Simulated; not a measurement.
## FeClO

Computed with an electronic-structure code (plane waves, PAW, 420 eV cutoff): PBE+U (U_eff = 4 eV on Fe 3d), scalar-relativistic, collinear spin, 6×6×4 k-mesh, Gaussian smearing of 0.05 eV. The datasets are the program's generated set soft_2.

```xyz
6
Lattice="3.3361 0.0000 0.0000 0.0000 3.8515 0.0000 0.0000 0.0000 8.9635" Properties=species:S:1:pos:R:3 pbc="T T T"
Fe    1.6680    0.0000    0.9395
Fe    0.0000    1.9257    8.0240
Cl    0.0000    0.0000    2.6661
Cl    1.6680    1.9257    6.2973
O     0.0000    0.0000    8.6008
O     1.6680    1.9257    0.3626
```

The chain of runs began from a cell as deposited in COD, expanded in volume. The relaxation kept the space group but changed the cell's proportions, one axis by 10 % at equal volume, so the results may not describe the measured structure. The database's entry of this formula in the relaxed cell's space group, Pmmn, has axes of 3.302 × 3.780 × 7.917 Å and 16.47 Å³/atom (1970), the relaxed one 3.336 × 3.851 × 8.963 Å and 19.20.

Magnetic state: antiferromagnetic, site spin moments Fe -3.86, 3.86; Cl -0.18, 0.18 μB.

The cell above was scaled in volume, and shape and atoms were relaxed at each volume within its symmetry. Energies are counted from the cell above.

At this volume the pressure is -0.04 GPa.

```csv
V (Å³/atom),ΔE (meV/atom),P (GPa),gap on the mesh (eV),largest moment (μB)
18.14,1.0,0.41,1.30,3.86
18.43,0.5,0.28,1.30,3.86
18.81,0.1,0.15,1.31,3.86
19.20,0.0,-0.04,1.31,3.86
19.58,0.0,-0.05,1.32,3.86
19.96,0.1,-0.07,1.32,3.87
20.54,0.4,-0.12,1.32,3.87
21.11,0.6,-0.11,1.32,3.87
```

(1) Can a bulk modulus be trusted from these points?

Answer:

(1) No. The energies are smooth (scatter 0.01 meV/atom), but the pressures don't fall steadily as the cell grows, and the fit's B0′ of 23.0 is out of the usual range: the curve is too flat or too lopsided over this range, as for soft or weakly bound crystals, and a third-order form can't fix it.

With a Hubbard U or exact exchange the result depends on the state in which the open shell ends, and a lower one can't be excluded. Site moments are of spin, integrated over atomic spheres. The structure is built of weakly bound layers, and this functional has no dispersion term, so their spacing and all that hangs on it (volume, the soft elastic constants, low modes, dielectric constants) are poorly given.

Timing: 8 of the runs behind this (inputs of 6 atoms) took 68 s to 1.8 min of wall time each (median 77 s), on 4 threads of Arm Neoverse V1. Launch command: `dft run input.yaml --threads 4 --pin off --max-ram 7168MiB --backend cpu --events-out ev --progress --plain --runs-dir out`. The hosts were shared, and the program was a development build.
